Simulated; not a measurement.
# Cu3Pd under pressure: fit and missing row

Cu3Pd, Pm-3m, a = 3.654 Å. The structure is a COD entry; whether it is the stable form wasn't checked. The program: PBEsol, PAW, 420 eV, Γ-centred 12×12×12 mesh on 4 atoms, Gaussian smearing 0.10 eV; no spin polarisation. Cell and atoms are relaxed at each pressure, and no other structure is tried, so the rows at high pressure may lie past a change of phase.

| V (Å³/atom) | P (GPa) |
| --- | --- |
| 9.388 | 90.00 |
| 10.200 | 50.00 |
| 10.959 | 25.00 |
| 11.507 | 12.00 |
| 11.935 | 4.07 |
| ? | 1.00 |
| 12.196 | 0.00 |
| 12.266 | -1.00 |

Question: Take V0 = 12.196 Å³/atom, fit the third-order Birch–Murnaghan form to the other rows, and predict the missing volume.

Answer: With the Eulerian strain f = ½[(V0/V)^(2/3) − 1] and y = P/[3f(1 + 2f)^(5/2)], the form is the line y = B0 + 1.5 B0 (B0′ − 4) f. Rows (f, y): 0.09530, 203.5; 0.06327, 195.6; 0.03695, 188.7; 0.01976, 183.7; 0.00726, 180.3; -0.00190, 177.1. Means f = 0.03677, y = 188.15; Σ(Δf)² = 0.006784, ΣΔfΔy = 1.831; the slope is their ratio. y = 178.2 + 269.9 f GPa, so B0 = 178.2 GPa and B0′ = 4 + 2 × (269.9)/(3 × 178.2) = 5.01. P = 1.00 GPa is met at f = 0.00185 (y = 178.70), so V = V0 (1 + 2f)^(−3/2) = 12.129 Å³/atom. The run gave 12.129 Å³/atom, the same to the digits shown.

Timing: 8 of the runs behind this (inputs of 4 atoms) took 22 to 43 s of wall time each (median 37 s), on one thread of Arm Neoverse V1 or Arm Neoverse V2. Of these: PBEsol cell relaxation, 41 s. Launch command of the longest: `dft run input.yaml --threads 1 --pin off --max-ram 2560MiB --backend cpu --events-out ev --progress --plain --runs-dir out`. The hosts were shared, and the program was a development build.
